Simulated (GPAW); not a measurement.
Set up this calculation in GPAW 26.7.0, as an ASE script.

```yaml
Task: band structure
Functional: PBEsol
Potentials_or_basis: PAW data sets generated in the run's folder for this functional
Cutoff: 600 eV
Basis: pw
k_mesh: 6 × 9 × 6
Occupations: fermi-dirac, width 0.05 eV
Spin: no spin polarisation
Maxiter: 150
Band_path: GXSYGZURTZ,YT,UX,SR
Band_points: 100
```

The system is TiAu.

```
Au Ti
1.0
     4.61507    0.00000    0.00000
     0.00000    2.95519    0.00000
     0.00000    0.00000    4.94751
Au Ti
2 2
Direct
  0.75000 0.50000 0.67589
  0.25000 0.50000 0.32411
  0.75000 0.00000 0.17981
  0.25000 0.00000 0.82019
```

The cell is a database's computed one.

These files were run (other wordings do the same):

run.py

```python
from ase import Atoms
from ase.dft.bandgap import bandgap
from ase.io import write
from ase.units import GPa
from gpaw import GPAW, PW, setup_paths

setup_paths.insert(0, '.')

atoms = Atoms(['Au', 'Au', 'Ti', 'Ti'],
              cell=[[4.61507137, 0.0, 0.0],
                    [0.0, 2.9551944, 0.0],
                    [0.0, 0.0, 4.947513]],
              scaled_positions=[[0.75, 0.5, 0.67588952],
                                [0.25, 0.5, 0.32411048],
                                [0.75, 0.0, 0.17980949],
                                [0.25, 0.0, 0.82019051]],
              pbc=True)

calc = GPAW(mode=PW(600),
            xc='PBEsol',
            kpts={'size': (6, 9, 6), 'gamma': True},
            occupations={'name': 'fermi-dirac', 'width': 0.05},
            nbands=43,
            convergence={'density': 1e-05, 'energy': 1e-05},
            maxiter=150,
            txt='gpaw.txt')
atoms.calc = calc
energy = atoms.get_potential_energy()
forces = atoms.get_forces()
stress = atoms.get_stress()
calc.write('gs.gpw')
write('result.traj', atoms)
print(f'Energy: {energy:.6f} eV')
print('Forces (eV/A):')
print(forces.round(4))
print('Stress (GPa):', (stress / GPa).round(3))
print('Fermi level:', round(calc.get_fermi_level(), 4), 'eV')
print(f'Gap: {bandgap(calc)[0]:.4f} eV, direct: {bandgap(calc, direct=True)[0]:.4f} eV')

path = atoms.cell.bandpath('GXSYGZURTZ,YT,UX,SR', npoints=100, eps=1e-4)
bs_calc = calc.fixed_density(kpts=path, symmetry='off', nbands=61,
                             convergence={'bands': 'CBM+6.0', 'eigenstates': 1e-6}, txt='bands.txt')
bs = bs_calc.band_structure()
bs.write('bs.json')
print(f'Gap on the path: {bandgap(bs_calc)[0]:.4f} eV')
```

Potentials or basis: PAW data sets generated in the run's folder for this functional, pw.

Launch:

```console
$ gpaw-setup -f PBEsol Au Ti
$ OMP_NUM_THREADS=1 python run.py
```

Results of the run:

The pressure is -5.1 GPa and the largest force is 0.321 eV/Å. The band gap along the path is none (metal or under the smearing width).

Caveat: with these Cu and Au data sets, volumes or pressures lay over 1.5 % or 2 GPa off other programs in two to four cells of ten; spin-orbit coupling is left out, which moves the levels of the heavy elements.

It took 2.9 min on 1 thread of Intel(R) Xeon(R) 6975P-C (Granite Rapids), with other jobs on the host, peak memory 0.68 GiB.
